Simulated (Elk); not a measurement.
## ZnNi: near-edge spectrum at the Zn L3 edge

```
CELL_PARAMETERS angstrom
2.90830 0.00000 0.00000
0.00000 2.90830 0.00000
0.00000 0.00000 2.90830
ATOMIC_POSITIONS crystal
Zn 0.50000 0.50000 0.50000
Ni 0.00000 0.00000 0.00000
```

Atom numbers follow the list: Zn1, Ni2.

The cell comes from COD entry 1523806, which wasn't checked; take it as a given geometry. It is an old determination, and later ones may differ.

Level of theory: DFT, PBE, all-electron APW+lo, Dirac cores, scalar-relativistic bands with second-variational spin-orbit coupling (Elk 11.2.3 with local patches).

The runs use a Γ-centred 10×10×10 k mesh, Fermi–Dirac smearing of 0.272 eV, R·Kmax = 8 on the mean sphere radius, lmax = 10, spin-polarised from start moments Ni2 up (the moments died away, and the run ended non-magnetic); no run of a second program bears this one out, and levels, gaps and moments can depend on Elk's basis and start; second-variational spin–orbit splittings of p shells run somewhat low.

The Zn 2p shell is put among the bands by a local orbital, and Im ε is summed over dipole transitions between independent particles: no core hole and no many-body shifts, Lorentzian width 0.27 eV, then smoothed by a Gaussian of σ = 0.45 eV. The mean is that of the xx, yy and zz components. Energies count from the threshold (the core level to the lowest empty state), 993 eV on the Kohn–Sham scale; measured edges lie higher. Transitions from the deeper spin–orbit partner start 23.5 eV higher and lie outside the range shown. Heights depend on the basis, and the smearing of the occupations adds weight just under the threshold. Peak positions grow less certain, by 1 to 2 eV, past some 12 eV over an onset, and fine ripples come from the finite k mesh.

(1) Where do the distinct peaks (prominence of 5 units or more within the range shown) of the orientation-averaged spectrum lie (height, with the largest as 100)?

(2) Tabulate the spectrum, scaled to 100 at the maximum of the mean.

Results:

(1) 1.4 eV (42), 4.6 eV (81), 15.0 eV (100).

(2) 
```tsv
E − threshold (eV)	mean
-1.3	6
-0.3	19
0.8	39
1.8	41
2.9	40
4.0	74
5.0	80
6.1	75
7.2	68
8.2	70
9.3	66
10.4	70
11.4	61
12.5	78
13.5	93
14.6	97
15.7	95
16.7	73
17.8	65
```

Time and hardware: the Elk run behind this (2 atoms in its input) took 24 min of wall time on one thread (processor not recorded).
